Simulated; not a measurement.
Starting structure of a cell relaxation (symmetry kept):

```
CELL_PARAMETERS angstrom
3.92000 0.00000 0.00000
-1.96000 3.39482 0.00000
0.00000 0.00000 5.41000
ATOMIC_POSITIONS crystal
Te 0.33333 0.66667 0.25000
Te 0.66667 0.33333 0.75000
Rh 0.00000 0.00000 0.00000
```

Computed with DFT PBE+D3(BJ), scalar-relativistic, plane waves, PAW.

Plane waves to 420 eV, a k mesh through Γ of 12×12×8 on the computed 3-atom cell and Gaussian smearing (0.10 eV); no spin polarisation.

Problem. What does it relax to?

Solution. The volume falls by 0.69 Å³/atom to 23.31 Å³/atom, and the energy falls by 8.9 meV/atom. Final structure:
```cif
data_structure
_symmetry_space_group_name_H-M 'P-3m1'
_symmetry_Int_Tables_number 164
_cell_length_a 3.9159
_cell_length_b 3.9159
_cell_length_c 5.2660
_cell_angle_alpha 90.000
_cell_angle_beta 90.000
_cell_angle_gamma 120.000
_cell_volume 69.93
loop_
_atom_site_label
_atom_site_type_symbol
_atom_site_symmetry_multiplicity
_atom_site_Wyckoff_symbol
_atom_site_fract_x
_atom_site_fract_y
_atom_site_fract_z
_atom_site_occupancy
Te1 Te 2 d 0.33333 0.66667 0.26150 1
Rh1 Rh 1 a 0.00000 0.00000 0.00000 1
```

Course of the relaxation (steps run on the plane waves of an earlier cell, and the basis is chosen afresh near the end, so energy and pressure can step there; trial steps that raised the energy were taken back; energies are free energies):

```tsv
step	E − E_final (meV/atom)	largest force component (eV/Å)	P (GPa)	V (Å³/atom)
1	8.9	0.368	0.12	24.00
2	45.0	1.134	0.74	22.25
3	1.0	0.063	-0.29	23.57
4	-0.1	0.028	-0.15	23.40
5	-0.2	0.020	0.22	23.27
6	-0.2	0.011	-0.08	23.33
7	-0.2	0.000	0.00	23.31
8	0.0	0.000	0.00	23.31
```

Timing: a run of the PBE+D3(BJ) cell relaxation behind this (3 atoms in its input) took 1.8 min of wall time on one thread of Arm Neoverse V2. Command: `dft run input.yaml --threads 1 --pin off --max-ram 2560MiB --backend cpu --events-out ev --progress --plain --runs-dir out`. The host was shared, and the program was a development build.
